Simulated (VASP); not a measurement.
Runs of VASP 6.6.1 on KCdF3. The structure is tetragonal, space group P4mm (No. 99). The conventional cell has a = 4.382 Å, b = 4.382 Å, c = 4.382 Å, α = 90.00°, β = 90.00°, γ = 90.00°. K (site symmetry 4mm) has 12 F at 3.10 Å as nearest neighbours. Cd (site symmetry 4mm) has 6 F at 2.07 to 2.32 Å as nearest neighbours. F (site symmetry 4mm) has 2 Cd at 2.07 to 2.32 Å as nearest neighbours. F (site symmetry 2mm) has 2 Cd at 2.19 Å as nearest neighbours. The cell comes from a database or a generator and needn't be the stable form of this composition.

| cell | gap on the mesh (eV) | pressure (GPa) | largest force (eV/Å) |
| --- | --- | --- | --- |
| all Cd atoms moved +0.125 Å, as atom 2 towards its neighbour atom 3 (F) at 2.191 Å | 2.95 | (b) | 1.43 |
| all Cd atoms moved -0.100 Å, as atom 2 towards its neighbour atom 3 (F) at 2.191 Å | 2.94 | 1.0 | 1.11 |
| all Cd atoms moved +0.175 Å, as atom 2 towards its neighbour atom 3 (F) at 2.191 Å | (a) | 1.9 | (c) |
| all Cd atoms moved +0.075 Å, as atom 2 towards its neighbour atom 3 (F) at 2.191 Å | 2.94 | 0.9 | 0.81 |

Alike in all rows: task single point; level PBEsol; potentials or basis VASP PAW PBE potentials, release 64 (K_sv, Cd, F); no spin polarisation; k mesh 6 × 6 × 6; cutoff (eV) 520; smearing gaussian 0.05 eV.

Task: Fill in the values left out.

Result: (a) 2.96; (b) 1.3; (c) 2.17.

Caveats: the PAW data sets were made with another functional, which shifts forces and pressure a little.

A k mesh can miss the band edges, and the runs leave out spin-orbit coupling on Cd.

Time and hardware: 4 timed runs behind this (PBEsol single point; inputs of 5 atoms) took 76 s to 2 min of wall time each, on one MPI rank of Intel Xeon Platinum 8259CL (Skylake/Cascade Lake). Launch command: `mpirun -np 1 vasp_std > vasp.out`. The hosts were shared with other jobs.
